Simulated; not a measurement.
EuZn2Sb2:

```
Eu Sb Zn
1.0
     4.51087    0.00000    0.00000
    -2.25543    3.90652    0.00000
     0.00000    0.00000    7.52255
Eu Sb Zn
1 2 2
Direct
  0.00000 0.00000 0.00000
  0.33333 0.66667 0.26743
  0.66667 0.33333 0.73257
  0.33333 0.66667 0.63850
  0.66667 0.33333 0.36150
```

The cell is a database's computed one.

- Program: an electronic-structure code
- Task: relaxation of cell and atoms
- Functional: BLYP
- Dispersion: D4
- Potentials or basis: built-in PAW
- Cutoff: 420 eV (not typed: the program's choice for these potentials)
- k mesh: 7 × 7 × 4
- Occupations: fermi-dirac, width 0.05 eV
- Spin: collinear spin, ferromagnetic start
- Starting moments: [7.0, 0.0, 0.0, 0.0, 0.0] μB

At the start: volume 26.51 Å³/atom.

Task: Where does the relaxation end?

Result: It ends after 5 steps and the volume is 26.26 Å³/atom (-0.9 %); space group P-3m1 (No. 164, to 0.05 Å); moment 6.94 μB per cell.

Step by step:
```
step  energy change (eV)  largest force (eV/Å)  volume (Å³)
   1              0.0000                0.2379       132.56
   2             -0.0079                0.2417       131.31
   3             -0.0159                0.0217       131.49
   4             -0.0163                0.0028       131.32
   5             -0.0159                0.0027       131.32
```

Final structure:
```
CELL_PARAMETERS angstrom
4.53041 0.00000 0.00000
-2.26520 3.92345 0.00000
0.00000 0.00000 7.38809
ATOMIC_POSITIONS crystal
Eu 0.00000 0.00000 0.00000
Sb 0.33333 0.66667 0.26152
Sb 0.66667 0.33333 0.73848
Zn 0.33333 0.66667 0.63908
Zn 0.66667 0.33333 0.36092
```

Caveat: the plane-wave basis is chosen anew once the cell has moved, so the energies of steps on either side of that aren't comparable; a cell with one magnetic atom can't hold antiferromagnetic order, which such compounds often take; without U or exact exchange the f levels are misplaced, which can close gaps and shift moments and volumes; the PAW data sets come from PBE, with cores solved anew for the run's functional, which leaves a small shift of forces and pressure.

Run time: the BLYP+D4 cell relaxation behind this (5 atoms in its input) took 22 s of wall time on 2 threads of AMD EPYC 9R45 (Zen 5), with a peak memory of 0.71 GiB. Launch command: `dft run input.yaml --threads 2 --pin off --max-ram 5632MiB --backend cpu --events-out ev --progress --plain --runs-dir out`. The host was shared with other jobs. The program was a development build.
